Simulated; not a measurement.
## InTe: equation of state with revPBE-LDA

Crystal: InTe.

```xyz
2
Lattice="0.0000 3.0800 3.0800 3.0800 0.0000 3.0800 3.0800 3.0800 0.0000" Properties=species:S:1:pos:R:3 pbc="T T T"
Te    3.0800    3.0800    3.0800
In    0.0000    0.0000    0.0000
```

```json
{
 "Program": "unnamed code",
 "Task": "equation of state",
 "Functional": "revPBE-LDA",
 "Potentials or basis": "all-electron LAPW, scalar-relativistic",
 "Basis error allowed": "0.002 eV/atom",
 "k mesh": "8 × 8 × 8",
 "Occupations": "fermi-dirac, width 0.01 eV",
 "Spin": "collinear spin, random start",
 "Starting moments": "[-0.59, 0.0] μB"
}
```

```
Equilibrium volume : outside the volumes run
```

Energy against volume, from the lowest point:
| volume (Å³/atom) | energy (meV/atom) |
| --- | --- |
| 27.465 | 229.45 |
| 28.049 | 178.43 |
| 28.634 | 133.20 |
| 29.218 | 93.06 |
| 29.802 | 57.78 |
| 30.387 | 26.90 |
| 30.971 | 0.00 |

All runs of the series together: 3.2 min on 1 thread of Arm Neoverse V1, on a shared host.

Caveat: the starting moments weren't kept. Spin-orbit coupling is left out, which matters for the levels of Te.
